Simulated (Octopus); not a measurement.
# NbB2 (P6/mmm) in Octopus: reference runs

How does NbB2 come out in PBE? The cell is run as given.

All numbers are computed with Octopus 16.4; they aren't measurements. Logs are shortened: lines on timing, memory, paths and dates and some standing lists are left out, and cuts for length are marked.

## Step 1: The crystal as given

It takes space group P6/mmm (No. 191, hexagonal). The conventional cell has a = 3.086 Å, b = 3.086 Å, c = 3.306 Å, α = 90.00°, β = 90.00°, γ = 120.00°. Around Nb (site symmetry 6/mmm) lie 12 B at 2.43 Å. B (site symmetry -6m2) has 3 B at 1.78 Å as nearest neighbours.

## Step 2: Single point, PBE

Contents of inp:

```
CalculationMode = gs
UnitsOutput = eV_Angstrom
PeriodicDimensions = 3
ExperimentalFeatures = yes
PseudopotentialSet = pseudodojo_pbe
%LatticeParameters
 1*angstrom | 1*angstrom | 1*angstrom
%
%LatticeVectors
 3.086 | 0 | 0
 -1.543 | 2.6725543961 | 0
 0 | 0 | 3.306
%
%ReducedCoordinates
 "Nb" | 0 | 0 | 0
 "B" | 0.6666666667 | 0.3333333333 | 0.5
 "B" | 0.3333333333 | 0.6666666667 | 0.5
%
%Spacing
 0.12344000*angstrom | 0.12344000*angstrom | 0.12244444*angstrom
%
DerivativesOrder = 8
%KPointsGrid
 10 | 10 | 8
%
KPointsUseSymmetries = yes
XCFunctional = gga_x_pbe + gga_c_pbe
SmearingFunction = fermi_dirac
Smearing = 0.05*eV
ExtraStates = 9
Eigensolver = chebyshev_filter
ConvRelDens = 3e-7
MaximumIter = 120
```

Potentials or basis: pseudodojo_pbe (PseudoDojo 0.5, PBE).

Launch:

```console
$ OMP_NUM_THREADS=1 octopus > out.log
```

out.log:

```text
Running octopus

Version                : 16.4
Optional libraries     :

************************** Calculation Mode **************************
Input: [CalculationMode = gs]
**********************************************************************

Input: [SpinComponents = unpolarized]

******************************* Space ********************************
Octopus will run in 3 dimension(s).
Octopus will treat the system as periodic in 3 dimension(s).
**********************************************************************

Input: [AllElectronType = no]
Input: [PseudopotentialSet = pseudodojo_pbe]
Reading Coordinates from ReducedCoordinates block

****************************** Species *******************************
  Species 'Nb'
    type             : pseudopotential
    file             : 'Nb.upf'
    file format      : UPF2
    valence charge   : 13.0
    atomic number    :  41
    form on file     : kleinman-bylander
    lmax             : 2
    llocal           : -1
    projectors per l : 2
    total projectors : 6
    application form : kleinman-bylander
    orbitals         : 10
    bound orbitals   : 10

  Species 'B'
    type             : pseudopotential
    file             : 'B.upf'
    file format      : UPF2
    valence charge   : 3.0
    atomic number    :   5
    form on file     : kleinman-bylander
    lmax             : 1
    llocal           : -1
    projectors per l : 2
    total projectors : 4
[... 304 lines left out ...]
 etot  = -1.79457155E+03 abs_ev   =  4.39E+01 rel_ev   =  3.58E-01
 ediff =        6.59E+01 abs_dens =  3.09E+00 rel_dens =  1.63E-01
Matrix vector products: 1750
Converged eigenvectors: 0

#  State  KPoint  Eigenvalue [eV]  Occupation    Error
      1       1      -40.405229    2.000000   ( 3.8E-06)
      1       3      -40.400719    2.000000   ( 1.7E-05)
      1       2      -40.394525    2.000000   ( 9.2E-06)
      1       5      -40.390046    2.000000   ( 4.1E-05)
      1       8      -40.389806    2.000000   ( 4.4E-05)
      1      11      -40.379209    2.000000   ( 4.8E-05)
      1      19      -40.378857    2.000000   ( 6.0E-05)
      1       4      -40.375096    2.000000   ( 2.1E-05)
[... 23 lines left out ...]
     19       7       32.173763    0.000000   ( 2.3E-01)
     19      16       32.183251    0.000000   ( 2.1E-01)
     19       4       32.800226    0.000000   ( 2.5E-01)
     19       9       32.931771    0.000000   ( 2.4E-01)
     19      21       33.123537    0.000000   ( 2.1E-01)
     19      13       33.269709    0.000000   ( 2.6E-01)
     19       5       33.572347    0.000000   ( 2.8E-01)
     19       6       33.809685    0.000000   ( 2.4E-01)

Density of states:

----------------------%-----------------------------------------------
----------------------%-----------------------------------------------
----------------------%-----------------------------------------------
----------------------%-----------------------------------------------
----------------------%-----------------------------------------------
----------------------%-----------------------------------------------
%---------------------%-----------------------------------------------
%---------------------%---------------------%-------%%%%%-%-----------
%---------------------%--------------%----%%%%---%%%%%%%%%%%%%--------
%--------------------%%-------------%%%%%%%%%%%%%%%%%%%%%%%%%%%%%--%--
                                                 ^

Fermi energy =    12.706214 eV

**********************************************************************

*********************** SCF CYCLE ITER #    2 ************************
 etot  = -1.85175801E+03 abs_ev   =  1.86E+01 rel_ev   =  1.32E-01
 ediff =        2.10E+00 abs_dens =  1.82E+00 rel_dens =  9.56E-02
Matrix vector products: 1750
Converged eigenvectors: 0
[... 139 lines left out ...]
*********************** SCF CYCLE ITER #   14 ************************
 etot  = -1.85708731E+03 abs_ev   =  5.60E-05 rel_ev   =  3.91E-07
 ediff =        2.07E-06 abs_dens =  3.28E-06 rel_dens =  1.73E-07
Matrix vector products: 1750
Converged eigenvectors: 70

#  State  KPoint  Eigenvalue [eV]  Occupation    Error
      1       1      -43.771704    2.000000   ( 1.8E-08)
      1       3      -43.768220    2.000000   ( 2.2E-08)
      1       2      -43.762772    2.000000   ( 2.2E-08)
      1       8      -43.759794    2.000000   ( 1.9E-08)
      1       5      -43.759306    2.000000   ( 2.2E-08)
      1      19      -43.751348    2.000000   ( 2.4E-08)
      1      11      -43.750925    2.000000   ( 1.8E-08)
      1      33      -43.747844    2.000000   ( 2.3E-08)
[... 23 lines left out ...]
     19       5       29.199353    0.000000   ( 9.9E-02)
     19      12       29.391853    0.000000   ( 7.3E-02)
     19       7       29.507762    0.000000   ( 8.5E-02)
     19       6       29.648960    0.000000   ( 9.6E-02)
     19      21       29.651460    0.000000   ( 8.5E-02)
     19      10       30.142108    0.000000   ( 8.0E-02)
     19       9       30.348144    0.000000   ( 8.3E-02)
     19      16       30.387518    0.000000   ( 9.3E-02)

Density of states:

----------------------%-----------------------------------------------
----------------------%-----------------------------------------------
----------------------%-----------------------------------------------
----------------------%-----------------------------------------------
----------------------%-----------------------------------------------
----------------------%-----------------------------------------------
%---------------------%-------------------------%-----%---------------
%---------------------%-----------------------%%%----%%%-%%%-%--------
%---------------------%------------------%----%%%%--%%%%%%%%-%%%%%----
%---------------------%%----------------%%%%%%%%%%%%%%%%%%%%%%%%%%%---
                                                    ^

Fermi energy =    11.956901 eV

**********************************************************************

Info: SCF converged in   14 iterations

** Warning:
**   Some of the states are not fully converged!

Info: Number of matrix-vector products:      24500
Info: Finished writing information to 'restart/gs'.

Octopus emitted 18 warnings.
```

It took 13 min on 1 thread of Arm Neoverse N1, shared host; peak memory 1.3 GiB.

Results:

```
Free energy            : -1857.0971 eV
Band gap on the k mesh : none (metal or under the smearing width)
```
